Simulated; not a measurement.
## AgO, one cell by several methods

```xyz
2
Lattice="0.0000 2.4080 2.4080 2.4080 0.0000 2.4080 2.4080 2.4080 0.0000" Properties=species:S:1:pos:R:3 pbc="T T T"
Ag    0.0000    0.0000    0.0000
O     3.6120    3.6120    3.6120
```

Atoms are numbered in the order listed.

The geometry is COD entry 7109246, unchecked; take it as a test cell.

All numbers are computed: DFT, r2SCAN, PAW with the program's default frozen-core files, scalar-relativistic; DFT, r2SCAN, all-electron LAPW, scalar-relativistic.

For PAW: a Γ-centred 9×9×9 k mesh, Fermi–Dirac smearing of 0.02 eV, cutoff 500 eV, no spin polarisation; the PAW files were made with PBE, and the program remakes their frozen cores for this functional. LAPW targets a basis error of 0.5 meV/atom. The runs share mesh, smearing and spin set-up. Plane-wave (PAW) pressures include the program's estimate of the Pulay term.

Stress and pressure are positive in compression.

Levels count from the Fermi level.

```csv
quantity,PAW,LAPW
pressure (GPa),14.08,?
highest filled level at Γ (eV),-3.369,-3.368
lowest empty level at Γ (eV),0.615,0.623
highest filled level at L (eV),-0.037,-0.037
lowest empty level at L (eV),6.050,6.056
highest filled level at X (eV),-1.467,-1.466
lowest empty level at X (eV),6.597,6.598
```

(1) What belongs in the row "pressure (GPa)", column "LAPW"?

Results:

(1) 13.94.

Time and hardware: of two timed runs behind this (inputs of 2 atoms), the shorter took 2.7 s of wall time and the longer 9.4 s, on one thread of AMD EPYC 9R45 (Zen 5). Launch command: `dft run input.yaml --threads 1 --pin off --max-ram 2048MiB --backend cpu --events-out ev --progress --plain --runs-dir out`. The hosts were shared, so the times are rough. The program was a development build.
